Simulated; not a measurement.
# HfO2 (P4_2/nmc): settings compared, part 2 of 2

Earlier steps stand in the parts before.

**3. Band structure, PBE**

Input file input.yaml:

```yaml
crystal:
  lattice:
    - [3.55801933, 0.0, 0.0]
    - [0.0, 3.55801933, 0.0]
    - [0.0, 0.0, 5.17186121]
  atoms:
    - { symbol: Hf, position: [0.0, 0.0, 0.0] }
    - { symbol: Hf, position: [0.5, 0.5, 0.5] }
    - { symbol: O, position: [0.0, 0.5, 0.19720788] }
    - { symbol: O, position: [0.5, 0.0, 0.30279212] }
    - { symbol: O, position: [0.5, 0.0, 0.80279212] }
    - { symbol: O, position: [0.0, 0.5, 0.69720788] }
hamiltonian:
  xc: pbe
  pseudopotentials: { kind: paw }
kpoints:
  mp_grid: { grid: [8, 8, 5] }
  band_path:
    path:
      - [[0.0, 0.0, 0.0], [0.0, 0.5, 0.0], [0.5, 0.5, 0.0], [0.0, 0.0, 0.0], [0.0, 0.0, 0.5], [0.0, 0.5, 0.5], [0.5, 0.5, 0.5], [0.0, 0.0, 0.5]]
      - [[0.0, 0.5, 0.0], [0.0, 0.5, 0.5]]
      - [[0.5, 0.5, 0.0], [0.5, 0.5, 0.5]]
    npoints: 14
scf:
  occupations: { method: fermi_dirac, width: 0.05 }
  n_extra_bands: 15
output:
  forces: true
  stress: true
  eigenvalues: true
  fatbands: false
```

Potentials or basis: built-in PAW.

Launch:

```bash
> dft run input.yaml --threads 2 --pin off --max-ram 5632MiB --backend cpu --events-out ev --progress --plain --runs-dir out
```

Log:

```text
Warning: RAYON_NUM_THREADS=2 ignored (pool sized by the plan → 2); use --threads N
scf.n_extra_bands = 15 over 38 filled bands (N_el = 76.0): the run solves 53 bands
Engine: dft, x86_64-unknown-linux-gnu
Pseudopotentials: kind: paw
Pseudopotential: Hf, paw, valence charge 26, recommended cutoff 420 eV (normal), Hf.paw
Pseudopotential: O, paw, valence charge 6, recommended cutoff 420 eV (normal), O.paw
Functional definition: PBE
  parameter kappa = 0.804
  parameter beta = 0.06672455060314922
  exchange = pbe_x(kappa = kappa, mu = beta*pi^2/3)
  correlation = pbe_c(beta = beta)
Crystal: 6 atoms, lattice volume = 65.473 Å³
Basis set: ecut = 420 eV, 1277 PW (Γ), exchange–correlation on 48×48×72 points (8 copies of the dense FFT grid, shifted against one another)
Bands: 53, of which v1, the nominal top of the filled ones, is band 38 counted from 1 (37 counted from 0)
Symmetry: 16 space group operations
Space group: P42/nmc (ITA 137), of the structure as read, at distance tolerance 4.0e-5 Å
k-points: 45 of 320
Non-local potential: Hf, projectors of the file, l = 0: 3, l = 1: 2, l = 2: 2, l = 3: 3
Non-local potential: O, projectors of the file, l = 0: 2, l = 1: 2, l = 2: 1
PAW form: soft (Blöchl's): semilocal exchange-correlation on the pseudo side does not see the compensation charge
PAW one-centre angular grid: Hf, 590 points (default); XC on 64 Gauss nodes
PAW one-centre angular grid: O, 110 points (default); XC on 64 Gauss nodes
Initial density: superposition of atomic densities (neutral atoms: chi_scale 0, normalization atom), corrected by the library's trained network
Initial wavefunctions: pseudopotential atomic-orbital guess
Functional: x = pbe(κ = 0.804, μ = 0.2195149727645171), c = pbe(β = 0.06672455060314922)
SCF iter   1: F=—  HF=-33722.957271 eV  |F-HF|=—  |Δ(HF+E_count)|=         —  Δρ=3.41e-3  dr2=1.99e-3  ethr=1.77e-3  ⟨swp⟩=5.5  Hψ=8003  notcnv=0  defer=103
preconditioner: auto → Resta (q_TF=auto, 2.797 Å⁻¹)  ε∞=4.5  [insulator: Δε(μ)=4.764 eV  Ē_g=20.907 eV  σ=0.050 eV  W_gap=1.00  n_scr=28 (ndim 8)  ℏωp=38.9 eV  f_vac=0.056  D(μ)=0.00/eV (n_scr^D=0)  ε∞_Penn≈4.5]
SCF iter   2: F=—  HF=-33722.958435 eV  |F-HF|=—  |Δ(HF+E_count)|=   1.16e-3  Δρ=1.83e-3  dr2=7.17e-4  ethr=2.62e-6  ⟨swp⟩=2.3  Hψ=4281  notcnv=0  defer=146
SCF iter   3: F=—  HF=-33722.958904 eV  |F-HF|=—  |Δ(HF+E_count)|=   4.68e-4  Δρ=5.78e-4  dr2=1.78e-4  ethr=9.44e-7  ⟨swp⟩=2.0  Hψ=3294  notcnv=0  defer=146
SCF iter   4: F=—  HF=-33722.958857 eV  |F-HF|=—  |Δ(HF+E_count)|=   4.62e-5  Δρ=1.66e-4  dr2=1.59e-5  ethr=2.34e-7  ⟨swp⟩=2.0  Hψ=3269  notcnv=0  defer=146
SCF iter   5: F=—  HF=-33722.958678 eV  |F-HF|=—  |Δ(HF+E_count)|=   1.80e-4  Δρ=8.18e-5  dr2=4.09e-6  ethr=2.10e-8  ⟨swp⟩=2.0  Hψ=3195  notcnv=0  defer=146
SCF iter   6: F=—  HF=-33722.958680 eV  |F-HF|=—  |Δ(HF+E_count)|=   1.93e-6  Δρ=2.76e-5  dr2=6.43e-7  ethr=5.38e-9  ⟨swp⟩=2.0  Hψ=3186  notcnv=0  defer=146
SCF iter   7: F=-33722.958680 eV  HF=-33722.958680 eV  |F-HF|=9.46e-8  |Δ(HF+E_count)|=   6.11e-7  Δρ=1.40e-5  dr2=7.42e-8  ethr=1.32e-10  ⟨swp⟩=9.1  Hψ=12258  notcnv=0
SCF 1 converged in 7 iterations: F = -33722.958680 eV  dr2 = 7.42e-8
NSCF: frozen V_eff on 129 k-points
SCF converged after 7 iterations
Free energy (F): -33722.958680 eV
Harris-Foulkes:  -33722.958680 eV  (|F-HF|=9.46e-8)
Internal energy: -33722.958680 eV  (E = F + TS)
E sigma→0 (E₀):  -33722.958680 eV
Fermi energy:    17.654536 eV
--- Per-component energies (eV) ---
  E_band       = 100.383279
  E_kinetic    = 1549.262094
  E_local      = -11583.077460  (includes V_loc(G=0)·N_el)
  E_nonlocal   = -2293.289047
  E_hartree    = 5316.547918
  E_xc         = -897.071349
  E_vxc        = -911.655010  (∫ρ·V_xc dr)
  E_paw        = -14487.571937  (= ΣΔE_a)
  E_vpaw       = 2706.055089  (= ΣTr[D̂ρ^β])
  E_aug_tail   = 0.010097  (compensation charges beyond the density's cutoff)
  E_ewald      = -11327.768996
  E_smearing   = -0.000000  (= −TS)
  E_closure    = 0.000000  (closes the sum)
  Σ components = -33722.958680   (vs F -33722.958680, Δ=0.00e0)
--- Forces (eV/Å), atoms counted from 1 ---
  atom   1  Hf     0.00000000     0.00000000     0.00000000
  atom   2  Hf     0.00000000     0.00000000     0.00000000
  atom   3  O      0.00000000     0.00000000     0.14021654
  atom   4  O      0.00000000     0.00000000    -0.14021654
  atom   5  O      0.00000000     0.00000000    -0.14021654
  atom   6  O      0.00000000     0.00000000     0.14021654
  max |Σ_I F_I| component: 2.78e-17 eV/Å
--- Stress (GPa, compression-positive) ---
       10.311503       0.000000       0.000000
        0.000000      10.311503       0.000000
        0.000000       0.000000       9.394146
  P = ⅓ Tr σ = 10.0057 GPa (100.057 kbar)
--- Band table (eV; the first three rows and the last of 45) ---
  k-point 0: bands = ["-44.9281", "-44.9109", "-14.0151", "-13.6338", "-13.6338", "-13.5699", "-13.5195", "-13.5195", "-2.8968", "-1.2802", "-0.9225", "-0.4474", "5.2032", "5.2032", "5.2094", "5.2172", "5.2172", "5.2375", "5.2378", "5.2462", "5.2462", "5.2635", "5.2658", "5.2658", "5.2744", "5.4349", "9.8544", "10.4180", "10.6247", "10.6247", "12.5769", "12.5769", "13.8944", "13.8944", "14.5269", "15.0831", "15.1360", "15.1360", "19.9760", "19.9917", "21.2263", "21.4488", "21.7580", "22.8466", "24.3594", "24.3594", "26.1604", "26.1604", "26.6635", "29.0352", "29.1018", "30.1033", "30.8497"]
  k-point 1: bands = ["-44.9265", "-44.9125", "-13.9760", "-13.6230", "-13.6230", "-13.6162", "-13.5305", "-13.5305", "-2.7313", "-1.2038", "-1.1541", "-0.5183", "5.2048", "5.2048", "5.2094", "5.2186", "5.2186", "5.2399", "5.2449", "5.2449", "5.2522", "5.2599", "5.2609", "5.2637", "5.2637", "5.4073", "10.2129", "10.7326", "10.7326", "10.8054", "12.2117", "12.2117", "13.9092", "14.1865", "14.1865", "14.4926", "15.1604", "15.1604", "20.1085", "20.1896", "21.2241", "21.2803", "22.2561", "23.4445", "24.4208", "24.4208", "25.8720", "25.8720", "26.4394", "26.6526", "29.7334", "30.7601", "31.1536"]
  k-point 2: bands = ["-44.9222", "-44.9168", "-13.8706", "-13.7334", "-13.5948", "-13.5948", "-13.5591", "-13.5591", "-2.2839", "-1.6906", "-0.9975", "-0.7314", "5.2081", "5.2081", "5.2159", "5.2202", "5.2202", "5.2339", "5.2436", "5.2436", "5.2463", "5.2543", "5.2593", "5.2593", "5.2904", "5.3473", "11.0351", "11.0351", "11.1968", "11.6268", "11.6268", "11.8318", "12.5640", "13.1969", "14.5257", "14.5257", "15.1986", "15.1986", "20.4321", "20.7016", "20.8756", "21.1344", "23.2862", "24.6345", "24.6345", "24.6549", "24.7039", "25.3177", "25.3177", "25.7573", "29.5833", "30.1441", "31.8067"]
  k-point 44: bands = ["-44.9081", "-44.9081", "-13.9233", "-13.9233", "-13.8266", "-13.8266", "-13.6770", "-13.6770", "-0.9654", "-0.9654", "-0.8428", "-0.8428", "5.1947", "5.1947", "5.2104", "5.2104", "5.2202", "5.2202", "5.2219", "5.2219", "5.2252", "5.2252", "5.2665", "5.2665", "5.2809", "5.2809", "10.3050", "10.3050", "11.1675", "11.1675", "13.0099", "13.0099", "13.6239", "13.6239", "13.7911", "13.7911", "15.1658", "15.1658", "21.2155", "21.2155", "21.5364", "21.5364", "22.6357", "22.6357", "22.7584", "22.7584", "24.5633", "24.5633", "29.1153", "29.1153", "30.0394", "30.0394", "31.1420"]
```

bands.tsv:

```text
# k_distance	band_0	band_1	band_2	band_3	band_4	band_5	band_6	band_7	band_8	band_9	band_10	band_11	band_12	band_13	band_14	band_15	band_16	band_17	band_18	band_19	band_20	band_21	band_22	band_23	band_24	band_25	band_26	band_27	band_28	band_29	band_30	band_31	band_32	band_33	band_34	band_35	band_36	band_37	band_38	band_39	band_40	band_41	band_42	band_43	band_44	band_45	band_46	band_47	band_48	band_49	band_50	band_51	band_52
[... 149 lines left out ...]
7.851554	-62.562672	-62.562672	-31.529762	-31.529762	-31.529762	-31.529762	-31.331710	-31.331710	-18.558089	-18.558089	-18.558089	-18.558089	-12.460124	-12.460124	-12.443849	-12.443849	-12.433725	-12.433725	-12.433725	-12.433725	-12.429832	-12.429832	-12.380645	-12.380645	-12.380645	-12.380645	-6.962988	-6.962988	-6.907377	-6.907377	-4.346642	-4.346642	-4.346642	-4.346642	-3.876079	-3.876079	-2.462763	-2.462763	3.579102	3.579102	3.898982	3.898982	5.035592	5.035592	5.035592	5.035592	6.924740	6.924740	11.391966	11.391966	12.350032	12.350032	14.187203
```

Wall time 7.8 s (2 threads of AMD EPYC 7R13 (Zen 3), shared host); peak memory 0.51 GiB.

What came out:

```
Free energy             : -33722.9587 eV
Pressure                : 10.0 GPa
Largest force           : 0.140 eV/Å
Band gap on the k mesh  : 4.78 eV, indirect (least direct gap 4.84 eV)
Band gap along the path : 4.77 eV, indirect (least direct gap 4.84 eV)
```

Forces in eV/Å, atoms in the order of the input:
```
Hf   0.000  0.000  0.000
Hf   0.000  0.000  0.000
O    0.000  0.000  0.140
O    0.000  0.000 -0.140
O    0.000  0.000 -0.140
O    0.000  0.000  0.140
```

Stress tensor (GPa, compression positive):
```
10.31  0.00  0.00
 0.00 10.31  0.00
 0.00  0.00  9.39
```

Levels at the corners of the path, in eV from the valence-band top:
```
point  band 36  band 37  band 38  band 39  band 40  band 41
    Γ    -0.12    -0.07    -0.07     4.77     4.79     6.02
    X    -1.40    -0.14    -0.14     5.18     5.18     6.21
    M    -0.80    -0.50    -0.50     5.81     5.81     6.20
    Γ    -0.12    -0.07    -0.07     4.77     4.79     6.02
    Z    -0.63     0.00     0.00     5.44     5.44     5.75
    R    -1.37    -0.94    -0.94     5.32     5.32     5.68
    A    -1.43    -0.01    -0.01     6.03     6.03     6.35
    Z    -0.63     0.00     0.00     5.44     5.44     5.75
    X    -1.40    -0.14    -0.14     5.18     5.18     6.21
    R    -1.37    -0.94    -0.94     5.32     5.32     5.68
    M    -0.80    -0.50    -0.50     5.81     5.81     6.20
    A    -1.43    -0.01    -0.01     6.03     6.03     6.35
```

Caveat: the pressure holds a Pulay correction of +0.8 GPa for the finite cutoff; spin-orbit coupling is left out, which moves the levels of the heavy elements.

**4. Band structure, PBEsol**

input.yaml: that of step 3 with these lines changed.

```diff
@@ -13,3 +13,3 @@
 hamiltonian:
-  xc: pbe
+  xc: pbesol
   pseudopotentials: { kind: paw }
```

Launch:

```bash
> dft run input.yaml --threads 2 --pin off --max-ram 5632MiB --backend cpu --events-out ev --progress --plain --runs-dir out
```

It took 7.5 s on 2 threads of AMD EPYC 7R13 (Zen 3), shared host; peak memory 0.5 GiB.

Results (log left out):

```yaml
Free_energy: -33450.2988 eV
Pressure: 1.9 GPa
Largest_force: 0.092 eV/Å
Band_gap_on_the_k_mesh: 4.65 eV, indirect (least direct gap 4.72 eV)
Band_gap_along_the_path: 4.64 eV, indirect (least direct gap 4.72 eV)
```

Forces on the atoms (eV/Å):
```
Hf   0.000  0.000  0.000
Hf   0.000  0.000  0.000
O    0.000  0.000  0.092
O    0.000  0.000 -0.092
O    0.000  0.000 -0.092
O    0.000  0.000  0.092
```

Stress tensor (GPa, compression positive):
```
2.11 0.00 0.00
0.00 2.11 0.00
0.00 0.00 1.40
```

Levels at the corners of the path, in eV from the valence-band top:
```tsv
point	band 35	band 36	band 37	band 38	band 39	band 40	band 41	band 42
Γ	-0.70	-0.12	-0.07	-0.07	4.64	4.69	5.92	6.17
X	-1.42	-1.42	-0.15	-0.15	5.08	5.08	6.13	6.13
M	-0.81	-0.81	-0.51	-0.51	5.72	5.72	6.12	6.12
Γ	-0.70	-0.12	-0.07	-0.07	4.64	4.69	5.92	6.17
Z	-0.63	-0.63	0.00	0.00	5.35	5.35	5.66	5.66
R	-1.39	-1.39	-0.95	-0.95	5.22	5.22	5.60	5.60
A	-1.44	-1.44	-0.01	-0.01	5.95	5.95	6.26	6.26
Z	-0.63	-0.63	0.00	0.00	5.35	5.35	5.66	5.66
X	-1.42	-1.42	-0.15	-0.15	5.08	5.08	6.13	6.13
R	-1.39	-1.39	-0.95	-0.95	5.22	5.22	5.60	5.60
M	-0.81	-0.81	-0.51	-0.51	5.72	5.72	6.12	6.12
A	-1.44	-1.44	-0.01	-0.01	5.95	5.95	6.26	6.26
```

Caveat: the pressure holds a Pulay correction of +0.8 GPa for the finite cutoff; spin-orbit coupling is left out, which moves the levels of the heavy elements; the PAW data sets come from PBE, with cores solved anew for the run's functional, which leaves a small shift of forces and pressure. As with any semilocal functional, this PBEsol gap is likely too small.

**5. The runs side by side**

```csv
level,gap on the mesh (eV),pressure (GPa),largest force (eV/Å)
LDA,4.56,-4.8,0.02
PBE,4.78,10.0,0.14
PBEsol,4.65,1.9,0.09
```

Alike in all rows: task band structure; potentials or basis built-in PAW; no spin polarisation; cell as given; k mesh 8 × 8 × 5; cutoff (eV) 420; smearing fermi-dirac 0.05 eV.

On the cell as given the gap runs from 4.56 eV (LDA) to 4.77 eV (PBE). The pressure there spans -4.8 GPa (LDA) to 10.0 GPa (PBE); a positive pressure means that this level wants a larger cell, a negative one a smaller.

Caveats: spin-orbit coupling is left out, which moves the levels of the heavy elements; the PAW data sets come from PBE, with cores solved anew for the run's functional, which leaves a small shift of forces and pressure (some runs).

Total energies depend on the potentials used, so only differences within one code and one set of settings carry meaning.
